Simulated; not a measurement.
Crystal: HfPbO3.

```
Pb Hf O
1.0
     4.15548    0.00000    0.00000
     0.00000    4.15548    0.00000
     0.00000    0.00000    4.15548
Pb Hf O
1 1 3
Direct
  0.00000 0.00000 0.00000
  0.50000 0.50000 0.50000
  0.50000 0.50000 0.00000
  0.50000 0.00000 0.50000
  0.00000 0.50000 0.50000
```

The cell comes from a database or a generator and needn't be the stable form of this composition.

```yaml
Program: an electronic-structure code
Task: relaxation of cell and atoms
Functional: PBEsol
Potentials_or_basis: built-in PAW
Cutoff: "420 eV (not typed: the program's choice for these potentials)"
k_mesh: 7 × 7 × 7
Occupations: fermi-dirac, width 0.05 eV
Spin: no spin polarisation
```

At the start: volume 14.35 Å³/atom.

How do energy, volume and symmetry change on relaxing?

It ends after 7 steps and the volume is 13.98 Å³/atom (-2.6 %); space group Pm-3m (No. 221, to 0.05 Å).

Step by step:
```
step  energy change (eV)  largest force (eV/Å)  volume (Å³)
   1              0.0000                0.0000        71.76
   2             -0.0293                0.0000        69.05
   3             -0.0323                0.0000        69.97
   4             -0.0324                0.0000        69.94
   5             -0.0266                0.0000        69.94
   6             -0.0268                0.0000        69.88
   7             -0.0266                0.0000        69.88
```

Final structure:
```
Pb Hf O
1.0
     4.11885    0.00000    0.00000
     0.00000    4.11885    0.00000
     0.00000    0.00000    4.11885
Pb Hf O
1 1 3
Direct
  0.00000 0.00000 0.00000
  0.50000 0.50000 0.50000
  0.50000 0.50000 0.00000
  0.50000 0.00000 0.50000
  0.00000 0.50000 0.50000
```

Caveat: the plane-wave basis is chosen anew once the cell has moved, so the energies of steps on either side of that aren't comparable; the pressure holds a Pulay correction of +0.6 GPa for the finite cutoff; the PAW data sets come from PBE, with cores solved anew for the run's functional, which leaves a small shift of forces and pressure.

A run of the PBEsol cell relaxation behind this (5 atoms in its input) took 23 s (wall time) on one thread of Intel Xeon at 2.3 GHz, with a peak memory of 0.44 GiB. The command was `dft run input.yaml --threads 1 --pin off --max-ram 3584MiB --backend cpu --events-out ev --progress --plain --runs-dir out`. The host was shared, and the program was a development build.
